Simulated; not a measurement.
# SCF questions for MgCrO$_{4}$

We look at MgCrO$_{4}$: the coordinates of a database entry, unrelaxed (space group Cmcm), with 12 atoms per cell. Forces or pressure are large there, so the entry is far from the computed equilibrium and may be faulty or of a sample under other conditions, or the chosen U doesn't suit it. Source: COD entry 1008083, which need not be the ambient phase.

```
Mg Cr O
1.0
     2.74850   -4.18400    0.00000
     2.74850    4.18400    0.00000
     0.00000    0.00000    6.14700
Mg Cr O
2 2 8
Direct
  0.00000 0.00000 0.00000
  0.00000 0.00000 0.50000
  0.64500 0.35500 0.25000
  0.35500 0.64500 0.75000
  0.76000 0.24000 0.03000
  0.24000 0.76000 0.53000
  0.24000 0.76000 0.97000
  0.76000 0.24000 0.47000
  0.28000 0.24000 0.25000
  0.72000 0.76000 0.75000
  0.24000 0.28000 0.75000
  0.76000 0.72000 0.25000
```

Atoms are numbered from 1 in the order listed.

Method: DFT, PBE+U, PAW, plane waves, scalar-relativistic in a development build ahead of 0.2.0.

```json
{"Hubbard term (Dudarev form)": "U − J = 5.8 eV on Cr d, on Löwdin-orthonormalised all-electron atomic orbitals", "Plane-wave cutoff": "420 eV", "k-point mesh": "4×4×3 (Γ-centred)", "Occupations": "Gaussian smearing, 0.02 eV", "Spin": "collinear, starting moments Cr3 3.00, Cr4 -3.00 μB"}
```

The starting density is a sum of atomic densities. β is the mixing step of the charge; the magnetisation has a step of its own, which the program sets unless it is named.

Only one magnetic start was run, with no search, so the state need not be the lowest.

Default run: converged in 26 iterations, non-magnetic, a gap of 2.18 eV on the k-mesh. The search for lower states is off, and runs that name a mixer don't switch to direct minimisation.

Question: Outcome with Fermi–Dirac width 0.001 eV, no switch to direct minimisation (limit 70 iterations)?

Answer: Converged in 26 iterations: free energy unchanged, zero-width estimate unchanged.

Question: What happens with Broyden, β 0.5, preconditioner LDOS (limit 70 iterations)?

Answer: Converged in 31 iterations: the same free energy.

Question: Change to Fermi–Dirac smearing, width 0.15 eV (limit 70 iterations). Does it converge, and to what?

Answer: Converged in 27 iterations: free energy unchanged, zero-width estimate unchanged, forces change by up to 0.001 eV/Å.

Question: Change to iteration limit 8. Does it converge, and to what?

Answer: Not converged after 8 iterations. The run is cut off after 8 iterations, too early to settle (residual 1.4e+01 eV at the start, 2.0e-02 eV at the end).

Question: Change to Broyden, β 0.4, magnetisation mixing 2.0 (limit 70 iterations). Does it converge, and to what?

Answer: Converged in 27 iterations: the same free energy.

Question: Rank these settings by the iterations they needed, fewest first.
A. Broyden, β 0.5, preconditioner LDOS
B. Broyden, β 0.5, history 8, no preconditioner
C. default SCF settings
D. Broyden, β 0.4, magnetisation mixing 2.0
E. Broyden, β 0.3, history 3, no preconditioner

Answer: C (26), D (27), A (31), B (34), E (60).

Cost: 8 timed runs behind this (inputs of 12 atoms; 1 unconverged or failed) lasted 15 to 90 s of wall time each (median 47 s), on 2 threads of Arm Neoverse V1. Launch command: `dft run input.yaml --threads 2 --pin off --max-ram 5120MiB --backend cpu --events-out ev --progress --plain --runs-dir out`. The hosts were shared with other jobs.
